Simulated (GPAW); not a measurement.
Runs of GPAW 26.7.0 on BaO. It takes space group Fm-3m (No. 225, cubic). The conventional cell has a = 5.500 Å, b = 5.500 Å, c = 5.500 Å, α = 90.00°, β = 90.00°, γ = 90.00°. Around Ba (site symmetry m-3m) lie 6 O at 2.75 Å. Around O (site symmetry m-3m) lie 6 Ba at 2.75 Å. 

```tsv
task	level	potentials or basis	spin	k mesh	cutoff (eV)	maxiter	band path	band points	spin axis theta (degrees)	spin axis phi (degrees)	mesh quality	gap on the mesh (eV)	pressure (GPa)	V0 of scaled cells (Å³/atom)	B0 (GPa)
band structure	GLLB-SC	the program's PAW data sets (release 1.2.1) made for this functional, pw	off	7 × 7 × 7	800	150	GXWKGLUWLK,UX	80	-	-	not flagged	4.48	-	-	-
band structure	PBEsol	PAW data sets generated in the run's folder for this functional, pw	SOC, no magnetisation	7 × 7 × 7	800	150	GXWKGLUWLK,UX	100	90	0	not flagged	1.91	0.8	-	-
equation of state	LDA	the program's PAW data sets (release 1.2.1) made for this functional, pw	off	7 × 7 × 7	800	150	-	-	-	-	not flagged	-	-	20.40	(a)
band structure	PBE	GPAW PAW data sets (gpaw-data 1.2.1), pw	SOC, no magnetisation	7 × 7 × 7	800	150	GXWKGLUWLK,UX	80	54.7	45	not flagged	(b)	4.2	-	-
equation of state	BLYP+D3(BJ)	PAW data sets generated in the run's folder for this functional, pw	off	7 × 7 × 7	800	150	-	-	-	-	not flagged	-	-	21.61	71
single point	HSE03	GPAW PAW data sets (gpaw-data 1.2.1), pw	off	4 × 4 × 4	600	60	-	-	-	-	coarse	(c)	-	-	-
```

Alike in all rows: cell as given; smearing fermi-dirac 0.05 eV.

Question: Estimate the missing entries.

Answer: (a) 85; (b) 2.02; (c) 3.21.

Caveats: some runs use coarse meshes; spin-orbit coupling is left out, which moves the levels of the heavy elements (some runs); spin-orbit coupling was added after a scalar SCF, so levels and gaps hold it while energy, forces, pressure and moments don't (some runs); this program's spin-orbit splittings come out too wide for heavy elements (some runs); the mesh misses the band edges, which the band path finds closer together (some runs); the GLLB-SC gap is the Kohn-Sham gap of the path plus the derivative discontinuity (some runs); a model potential gives levels but no total energy (some runs); an odd mesh through Γ misses points on the zone boundary, where band edges often lie (some runs).

A k mesh can miss the band edges, and rows without SOC leave out spin-orbit coupling on Ba.

Wall times with 2 atoms in the input: GLLB-SC band structure, 37 s; PBE band structure, 39 s; PBEsol band structure, 47 s; BLYP+D3(BJ) equation of state, 64 s; LDA equation of state, 69 s; HSE03 single point, 31 min. They ran on one thread of AMD EPYC 9R14 (Zen 4). Each time covers all that its run computed. The hosts were shared, so the times are rough.
